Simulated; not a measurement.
The geometry is COD entry 8102994, unchecked; take it as a test cell. The listed cell was then made from it by scaling, straining or moving an atom.

BaSn2: DFT, LDA, PAW with the program's default frozen-core files, scalar-relativistic. What sets it apart from a plain run of this crystal: volume scaled by 0.99.

Command: `dft run input.yaml --threads 1 --pin off --max-ram 4096MiB --backend cpu --events-out ev --progress --plain --runs-dir out` The run took 9.6 s on 1 thread of Arm Neoverse V2 (shared host), peak memory 0.46 GiB.

```yaml
crystal:
  lattice:
    - [4.6364412783, 0.0, 0.0]
    - [-2.3182206392, 4.0152759302, 0.0]
    - [0.0, 0.0, 5.5274513665]
  atoms:
    - { symbol: Ba, position: [0.0, 0.0, 0.5] }
    - { symbol: Sn, position: [0.6666666667, 0.3333333333, 0.89694] }
    - { symbol: Sn, position: [0.3333333333, 0.6666666667, 0.10306] }
kpoints:
  mp_grid: { grid: [8, 8, 6] }
scf:
  occupations: { method: fermi_dirac, width: 0.08 }
hamiltonian:
  xc: lda
  pseudopotentials: { kind: paw }
output:
  forces: true
  stress: true
  eigenvalues: true
  efg: { contact_densities: true }
```

Output:

```
Sn, Ba: output.efg is read without spin–orbit coupling, which moves field gradients at and beside such atoms by some per cent and up to a factor of two; PAW files take it under magnetization.noncollinear and magnetization.spin_orbit
Engine: dft
Pseudopotentials: kind: paw
Pseudopotential: Ba, paw, valence charge 10, recommended cutoff 420 eV (normal)
Pseudopotential: Sn, paw, valence charge 14, recommended cutoff 420 eV (normal)
Functional definition: SPW92
  exchange = slater_x
  correlation = pw_c
Crystal: 3 atoms, lattice volume = 102.902 Å³
Basis set: ecut = 420 eV, 2005 PW (Γ)
Bands: 23, of which v1, the nominal top of the filled ones, is band 19 counted from 1 (18 counted from 0)
Symmetry: 12 space group operations
Space group: P-3m1 (ITA 164), of the structure as read, at distance tolerance 4.7e-5 Å
k-points: 50 of 384
Non-local potential: Ba, projectors of the file, l = 0: 3, l = 1: 2, l = 2: 2, l = 3: 2
Non-local potential: Sn, projectors of the file, l = 0: 2, l = 1: 2, l = 2: 2, l = 3: 2
PAW form: soft (Blöchl's): semilocal exchange-correlation on the pseudo side does not see the compensation charge
PAW frozen core: Ba, regenerated for the run's functional, and the local potential with it (the file was generated under x = pbe(κ = 0.804, μ = 0.2195149727645171), c = pbe(β = 0.06672455060314922))
PAW frozen core: Sn, regenerated for the run's functional, and the local potential with it (the file was generated under x = pbe(κ = 0.804, μ = 0.2195149727645171), c = pbe(β = 0.06672455060314922))
PAW one-centre angular grid: Ba, 194 points (default); XC on 64 Gauss nodes
PAW one-centre angular grid: Sn, 590 points (default); XC on 64 Gauss nodes
Initial density: superposition of atomic densities (neutral atoms: chi_scale 0, normalization atom), corrected by the library's trained network
Initial wavefunctions: pseudopotential atomic-orbital guess
Functional: x = slater, c = lda
SCF iter   1: F=—  HF=-17540.631703 eV  |F-HF|=—  |Δ(HF+E_count)|=         —  Δρ=5.68e-3  dr2=1.77e-2  ethr=1.77e-3  ⟨swp⟩=7.9  Hψ=6742  notcnv=0
preconditioner: auto → Kerker (q_TF=auto, 2.311 Å⁻¹)  [metal: Δε(μ)=0.159 eV  Ē_g=17.049 eV  σ=0.080 eV  W_gap=0.45  n_scr=22 (ndim 8)  ℏωp=22.0 eV  f_vac=0.000  D(μ)=0.29/eV (n_scr^D=0)]
SCF iter   2: F=—  HF=-17540.626560 eV  |F-HF|=—  |Δ(HF+E_count)|=   5.14e-3  Δρ=2.76e-3  dr2=5.05e-3  ethr=4.65e-5  ⟨swp⟩=2.5  Hψ=2553  notcnv=0
SCF iter   3: F=—  HF=-17540.625494 eV  |F-HF|=—  |Δ(HF+E_count)|=   1.07e-3  Δρ=5.56e-4  dr2=5.02e-4  ethr=1.33e-5  ⟨swp⟩=2.1  Hψ=2098  notcnv=0
SCF iter   4: F=—  HF=-17540.625413 eV  |F-HF|=—  |Δ(HF+E_count)|=   8.09e-5  Δρ=1.15e-4  dr2=5.52e-5  ethr=1.32e-6  ⟨swp⟩=2.0  Hψ=1296  notcnv=0
SCF iter   5: F=—  HF=-17540.625399 eV  |F-HF|=—  |Δ(HF+E_count)|=   1.47e-5  Δρ=3.51e-5  dr2=2.74e-6  ethr=1.45e-7  ⟨swp⟩=2.0  Hψ=1391  notcnv=0
SCF iter   6: F=—  HF=-17540.625398 eV  |F-HF|=—  |Δ(HF+E_count)|=   6.73e-7  Δρ=1.47e-5  dr2=4.42e-7  ethr=7.20e-9  ⟨swp⟩=2.0  Hψ=2058  notcnv=0
SCF iter   7: F=-17540.625398 eV  HF=-17540.625398 eV  |F-HF|=1.71e-8  |Δ(HF+E_count)|=   1.39e-7  Δρ=4.37e-6  dr2=4.89e-8  ethr=2.63e-10  ⟨swp⟩=7.1  Hψ=6068  notcnv=0
SCF 1 converged in 7 iterations: F = -17540.625398 eV  dr2 = 4.89e-8
  greatest PAW one-centre occupation: 0.991 electrons in one spin orbital (limit 2), on the Sn atom at site 2 (counted from 0), in its partial waves of l = 2
SCF converged after 7 iterations
Free energy (F): -17540.625398 eV
Harris-Foulkes:  -17540.625398 eV  (|F-HF|=1.71e-8)
Internal energy: -17540.618641 eV  (E = F + TS)
E sigma→0 (E₀):  -17540.622019 eV
Entropy (-TS):   -0.006757 eV (-2.252 meV/atom)
Fermi energy:    9.188237 eV
--- Per-component energies (eV) ---
  E_band       = -258.454471
  E_kinetic    = 546.594943
  E_local      = -2545.021734  (includes V_loc(G=0)·N_el)
  E_nonlocal   = 4.230182
  E_hartree    = 1410.340953
  E_xc         = -925.541475
  E_vxc        = -333.987702  (∫ρ·V_xc dr)
  E_paw        = -13048.526863  (= ΣΔE_a)
  E_vpaw       = -750.951679  (= ΣTr[D̂ρ^β])
  E_aug_tail   = -0.000003  (compensation charges beyond the density's cutoff)
  E_ewald      = -2983.826955
  E_core_change = 1.132312  (= ΣΔE_core)
  E_smearing   = -0.006757  (= −TS)
  E_closure    = 0.000000  (closes the sum)
  Σ components = -17540.625398   (vs F -17540.625398, Δ=0.00e0)
--- Forces (eV/Å), atoms counted from 1 ---
  atom   1  Ba     0.00000000    -0.00000000     0.00000000
  atom   2  Sn     0.00000000     0.00000000    -0.03420633
  atom   3  Sn    -0.00000000    -0.00000000     0.03420633
  max |Σ_I F_I| component: 9.25e-18 eV/Å
--- Stress (GPa, compression-positive) ---
       -0.848122      -0.000000       0.000000
       -0.000000      -0.848122      -0.000000
        0.000000      -0.000000      -1.545226
  P = ⅓ Tr σ = -1.0805 GPa (-10.805 kbar)
--- PAW observables at the nuclei: V_zz in 10²¹ V/m², potentials from the cell's mean, atoms counted from 1 ---
  atom   1  Ba V_zz =    +3.892849   η = 0.0000   by run symmetry: allowed
            electrostatic potential = -9623.960139 V   contact ρ = 2057500.453465 e/Å³
  atom   2  Sn V_zz =    -6.773223   η = 0.0000   by run symmetry: allowed
            electrostatic potential = -8172.655024 V   contact ρ = 1231464.585220 e/Å³
  atom   3  Sn V_zz =    -6.773223   η = 0.0000   by run symmetry: allowed
            electrostatic potential = -8172.655024 V   contact ρ = 1231464.585220 e/Å³
--- Band table (eV; the first three rows and the last of 50) ---
  k-point 0: bands = ["-19.1960", "-12.3930", "-12.3930", "-12.2790", "-12.2790", "-12.1757", "-12.1407", "-12.0822", "-12.0822", "-12.0406", "-12.0406", "-4.5266", "-4.2362", "-4.2362", "-0.7844", "5.1628", "7.7165", "7.8529", "7.8529", "9.4854", "11.2135", "11.2135", "11.8073"]
  k-point 1: bands = ["-19.1956", "-12.3934", "-12.3934", "-12.2792", "-12.2792", "-12.1757", "-12.1404", "-12.0820", "-12.0820", "-12.0403", "-12.0403", "-4.5686", "-4.2352", "-4.2352", "-0.6508", "4.7911", "7.9517", "7.9517", "8.0090", "9.6254", "10.6297", "10.6297", "11.8350"]
  k-point 2: bands = ["-19.1950", "-12.3941", "-12.3941", "-12.2795", "-12.2795", "-12.1756", "-12.1399", "-12.0818", "-12.0818", "-12.0396", "-12.0396", "-4.6479", "-4.2334", "-4.2334", "-0.3653", "4.1651", "8.2087", "8.2087", "8.4697", "9.9265", "9.9265", "10.0284", "11.3305"]
  k-point 49: bands = ["-19.1746", "-12.4185", "-12.2978", "-12.2695", "-12.2200", "-12.1917", "-12.1735", "-12.1601", "-12.0773", "-12.0666", "-12.0181", "-4.5077", "-4.4787", "-4.4106", "1.2155", "1.9403", "6.1890", "7.2771", "7.3407", "10.5619", "11.1275", "11.6292", "12.3918"]
```
